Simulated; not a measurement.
Task: a cleavage or sliding curve of SnP, space group Fm-3m, with the Python package of the program (0.2.0). Give the script and its output. Settings (first run): PBEsol, PAW, cutoff 517 eV, 5×5×5 k-points, Fermi-Dirac smearing of 0.1 eV.

```yaml
crystal:
  lattice:
    - [0.00000, 2.77934, 2.77934]
    - [2.77934, 0.00000, 2.77934]
    - [2.77934, 2.77934, 0.00000]
  atoms:
    - { symbol: Sn, position: [0.50000, 0.50000, 0.50000] }
    - { symbol: P, position: [0.00000, 0.00000, 0.00000] }
```

`run_cleave.py`
```python
"""Cleavage curve of SnP."""

import warnings

import dft as az
import numpy as np

VECTORS = np.array([
    [0.0, 2.779336, 2.779336],
    [2.779336, 0.0, 2.779336],
    [2.779336, 2.779336, 0.0],
])
SITES = [
    ("Sn", (0.5, 0.5, 0.5)),
    ("P", (0.0, 0.0, 0.0)),
]


def on_lattice(cell):
    crystal = az.Crystal(lattice=az.Lattice.of(cell))
    for symbol, position in SITES:
        crystal = crystal.atom(symbol, position)
    return crystal

warnings.simplefilter("ignore", az.DeckWarning)

block = on_lattice(VECTORS).supercell(1, 1, 2).resolved()
cell0 = np.array(block.lattice.vectors)
xyz = np.array([site.position for site in block.sites]) @ cell0
normal = np.cross(cell0[0], cell0[1])
area = np.linalg.norm(normal)
normal *= np.sign(normal @ cell0[2]) / area
# the atoms stay where they are; only the third vector changes
energies = []
for amount in [0, 0.5, 1.0, 2.0, 4.0]:
    cell = cell0.copy()
    cell[2] += amount * normal
    moved = az.Crystal(lattice=az.Lattice.of(cell))
    for site, fraction in zip(block.sites, xyz @ np.linalg.inv(cell)):
        moved = moved.atom(site.symbol, fraction)
    calc = (
        moved.calculation()
        .functional("pbesol")
        .basis(38 * az.Ry)
        .occupations("Fermi-Dirac")
        .kpoints(5, 5, 5)
    )
    energies.append(calc.run(threads=1).report["free_energy_ev"])
    print(f"gap {amount:4.2f} A: {(energies[-1] - energies[0]) / area * 16.02177:8.4f} J/m^2")
```

Output of `python run_cleave.py`:
```text
gap 0.00 A:   0.0000 J/m^2
gap 0.50 A:   0.5904 J/m^2
gap 1.00 A:   1.2766 J/m^2
gap 2.00 A:   1.9343 J/m^2
gap 4.00 A:   2.1685 J/m^2
```

This cell is a computed structure, which may not be the phase found in nature. Levels are Kohn-Sham eigenvalues on this mesh, without spin-orbit coupling. The atoms are held rigidly, so these energies lie above those of relaxed faces or faults. Finished in 25 s on 1 thread of Arm Neoverse V1 (shared host), peak memory 0.45 GiB.
